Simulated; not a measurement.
**Stress against strain in In**

```xyz
1
Lattice="-1.6261 1.6261 2.4739 1.6261 -1.6261 2.4739 1.6261 1.6261 -2.4739" Properties=species:S:1:pos:R:3 pbc="T T T"
In    0.0000    0.0000    0.0000
```

The cell is COD entry 9017523, as deposited and not checked against the literature; nothing was relaxed.

Spin–orbit coupling is left out, though it moves levels of the heavy atoms by tenths of an eV or more.

Method: DFT, PBE, all-electron LAPW, scalar-relativistic.

Sampling and basis: a Γ-centred 12×12×14 k mesh, Fermi–Dirac smearing of 0.05 eV, basis error target 1 meV/atom, no spin polarisation; this mesh doesn't keep the crystal's whole symmetry, which leaves small spurious terms.

The strain is applied along the Cartesian axes of the cell as listed (the other components stay zero). Fractional coordinates are held (clamped ions).

σ is the change of stress from the unstrained cell, whose pressure is 2.05 GPa (positive in compression); in σ tension is positive, so slopes are stress–strain coefficients at that pressure. In a metal the k mesh adds noise.

Only quantities that a quadratic follows smoothly over the whole series are listed; rougher ones are left out.

| εxx = εyy | σzz (GPa) | σxx (GPa) |
| --- | --- | --- |
| -0.0300 | -2.90 | -3.34 |
| -0.0200 | -1.79 | -2.14 |
| -0.0100 | -0.84 | -1.01 |
| 0.0000 | 0.00 | 0.00 |
| 0.0200 | 1.68 | 1.63 |
| 0.0300 | 2.55 | 2.28 |

Question: Fit the series and read off the stiffness at zero strain.

Answer: Least-squares fits y = p0 + p1 x + p2 x² to the rows give σzz (GPa): p1 = 89.4, p2 = -230; σxx (GPa): p1 = 93.9, p2 = -580. So C13 + C23 = 89 GPa and C11 + C12 = 94 GPa, for these axes.

Question: One run, at εxx = εyy = 0.0100, is withheld. Predict its row.

Answer: The fits give 0.91, 0.87; the run gave 0.83, 0.87.

Timing: 7 timed runs behind this needed 38 s to 22 min of wall time each (median 40 s), on one thread of Arm Neoverse V1 (where recorded). Some hosts were shared, and the program was a development build.
